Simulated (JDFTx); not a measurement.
TaC under changes of volume

One of the cells (10.985 Å³/atom); the others are scaled copies at fixed shape and fractional positions:

```
CELL_PARAMETERS angstrom
0.00000 2.22300 2.22300
2.22300 0.00000 2.22300
2.22300 2.22300 0.00000
ATOMIC_POSITIONS crystal
Ta 0.00000 0.00000 0.00000
C 0.50000 0.50000 0.50000
```

| Item | Value |
| --- | --- |
| Program | JDFTx 1.7.0 (patched build) |
| Functional | RPBE |
| Potentials or basis | PseudoDojo-SR-PBE-0.5-standard |
| Cutoff | 1116 eV |
| Density cutoff | 8925 eV |
| k mesh | 10 × 10 × 10 |
| Occupations | fermi-dirac, width 0.05 eV |
| Spin | no spin polarisation |

```tsv
volume (Å³/atom)	energy over the lowest point (meV/atom)	pressure (GPa)
10.326	97.56	34.6
10.546	56.40	25.5
10.766	27.17	17.2
10.985	8.71	9.7
11.205	0.00	3.0
11.425	?	?
11.645	8.13	-8.6
```

What does the run at 11.425 Å³/atom give?

Energy over the lowest point 0.08 meV/atom; pressure -3.1 GPa.

Worked out: A Birch-Murnaghan fit of order 3 (a polynomial in V^(-2/3)) to the other rows has its minimum at 11.31 Å³/atom with B0 = V·E''(V) = 315 GPa and B' = 4.1. It gives 0.05 meV/atom at 11.425 Å³/atom, against the run's 0.08, and -dE/dV = -3.1 GPa, against -3.1.

Energies are extrapolated to zero smearing.

Caveats: the potentials were made for another functional, which shifts forces and pressure.

Run times: 7 timed runs behind this (RPBE equation of state; inputs of 2 atoms) took 41 to 45 s of wall time each (median 43 s), on one thread of Arm Neoverse V2. Launch command: `jdftx -c 1 -i TaC.in -o TaC.out`. The hosts were shared with other jobs, which can slow a run.
